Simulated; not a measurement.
Relaxed bulk InP₃, space group R-3m (No. 166):

```
CELL_PARAMETERS angstrom
3.71499 2.14485 3.27938
-3.71499 2.14485 3.27938
0.00000 -4.28970 3.27938
ATOMIC_POSITIONS crystal
In 0.27328 0.27328 0.27328
In 0.72672 0.72672 0.72672
P 0.79471 0.24119 0.79471
P 0.79471 0.79471 0.24119
P 0.24119 0.79471 0.79471
P 0.20529 0.75881 0.20529
P 0.75881 0.20529 0.20529
P 0.20529 0.20529 0.75881
```

Computed with an electronic-structure code, DFT PBEsol, scalar-relativistic, plane waves, PAW. Cutoff 420 eV, k spacing 0.19 to 0.25 Å⁻¹, dipole correction; no spin polarisation.

Slabs with different planes and terminations (top/bottom plane) are cut from it in 1×1 cells and relaxed. Each holds whole formula units counted by In and an excess Δn of P (negative: a deficit); ΔE is its energy over those formula units in the bulk and the excess in the standard state of P. The formation energy of InP₃ is -0.413 eV a formula unit (uncorrected), so Δμ(P) runs from -0.138 eV to 0 if no other compound intervenes.

| slab | A (Å²) | Δn(P) | ΔE (eV) |
| --- | --- | --- | --- |
| (101) InP3/InP3, In6P18 | 29.11 | 0 | 1.834 |
| (110) InP/InP, In6P14 | 42.20 | -4.00 | 5.441 |

(1) Work out each slab's surface energy at the P-rich and P-poor ends.

(2) Does the lowest surface change with the conditions?

Only the planes named were cut, so another facet can lie lower still. Reconstructions in larger cells weren't sought.

Results:

(1) γ = [ΔE − Δn·Δμ(P)]/(2A) × 16.02 J/m² per eV/Å², the mean of both faces:

```
                   slab P-rich (J/m²) P-poor (J/m²)
(101) InP3/InP3, In6P18           0.50           0.50
  (110) InP/InP, In6P14           1.03           0.93
```

(2) No: among these slabs (101) InP3/InP3, In6P18 is lowest at both ends, and since each γ is a straight line in Δμ, throughout the range.

Cost: 9 of the runs behind this took 5.8 s to 13 min of wall time each (median 52 s), on 1 to 2 threads of various AMD EPYC, Arm Neoverse and Intel Xeon processors (where recorded). Among them: PBEsol cell relaxation (8 atoms), 23 s on 2 threads; PBEsol single point (4 runs, 8 to 24 atoms), 14 s to 2.7 min each on 2 threads; PBEsol relaxation (2 runs, 20 to 24 atoms), 9 to 13 min each on 2 threads. Each time covers all that its run computed. Some hosts were shared, so the times are rough. The program was a development build.
